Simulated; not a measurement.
Crystal: CsFeF3.

```xyz
5
Lattice="4.3118 0.0000 0.0000 0.0000 4.3118 0.0000 0.0000 0.0000 4.3118" Properties=species:S:1:pos:R:3 pbc="T T T"
Cs    0.0000    0.0000    0.0000
Fe    2.1559    2.1559    2.1559
F     2.1559    0.0000    2.1559
F     2.1559    2.1559    0.0000
F     0.0000    2.1559    2.1559
```

The cell comes from a database or a generator and needn't be the stable form of this composition.

Alike in all runs: program unnamed; functional PBE; potentials or basis built-in PAW; cutoff 420 eV (not typed: the program's choice for these potentials); k mesh 5 × 5 × 5; occupations fermi-dirac, width 0.05 eV.

Q: Only the start or the spin constraint differs. Which run ends lowest in energy?
A. collinear spin, ferromagnetic start of up to 0.8 μB; fixed moment 0.8
B. collinear spin, ferromagnetic start of up to 3 μB; fixed moment 3
C. collinear spin, ferromagnetic start of up to 3.8 μB; fixed moment 3.8
D. collinear spin, ferromagnetic start of up to 4.5 μB; fixed moment 4.5
E. collinear spin, ferromagnetic start of up to 1.5 μB; fixed moment 1.5
F. collinear spin, ferromagnetic start of up to 2.2 μB; fixed moment 2.2

A: C.

| start | free energy over the lowest (meV/atom) | net moment (μB) | site or absolute moments (μB) | gap |
| --- | --- | --- | --- | --- |
| collinear spin, ferromagnetic start of up to 6 μB; fixed moment 6 | 899.8 | 6.00 | Cs +0.05; Fe +4.34; F +0.25 | - |
| collinear spin, ferromagnetic start of up to 1.5 μB; fixed moment 1.5 | 295.0 | 1.50 | Cs -0.00; Fe +1.39; F -0.00 | - |
| collinear spin, ferromagnetic start of up to 4.5 μB; fixed moment 4.5 | 122.3 | 4.50 | Cs +0.01; Fe +3.71; F +0.11 | - |
| collinear spin, ferromagnetic start of up to 3 μB; fixed moment 3 | 111.0 | 3.00 | Cs -0.00; Fe +2.69; F +0.03 | - |
| collinear spin, program default start; fixed moment 0 | 373.3 | 0.00 | - | - |
| collinear spin, ferromagnetic start of up to 3.8 μB; fixed moment 3.8 | 0.0 | 3.80 | Cs -0.00; Fe +3.32; F +0.07 | - |
| collinear spin, ferromagnetic start of up to 2.2 μB; fixed moment 2.2 | 217.9 | 2.20 | Cs -0.00; Fe +2.01; F +0.01 | - |
| collinear spin, ferromagnetic start of up to 0.8 μB; fixed moment 0.8 | 342.1 | 0.80 | Cs +0.00; Fe +0.77; F -0.01 | - |

All polarised runs hold their moment fixed, so the table maps the energy against it. A still lower state may exist.

Caveats: the total moment is fixed, so each spin has its own Fermi level; a cell with one magnetic atom can't hold antiferromagnetic order, which such compounds often take (some runs).

Run times: 8 timed runs behind this (PBE single point; inputs of 5 atoms) took 1.4 to 3.6 s of wall time each (median 2.8 s), on 2 threads of Arm Neoverse V1. Launch command: `dft run input.yaml --threads 2 --pin off --max-ram 5632MiB --backend cpu --events-out ev --progress --plain --runs-dir out`. The hosts were shared, and the program was a development build.
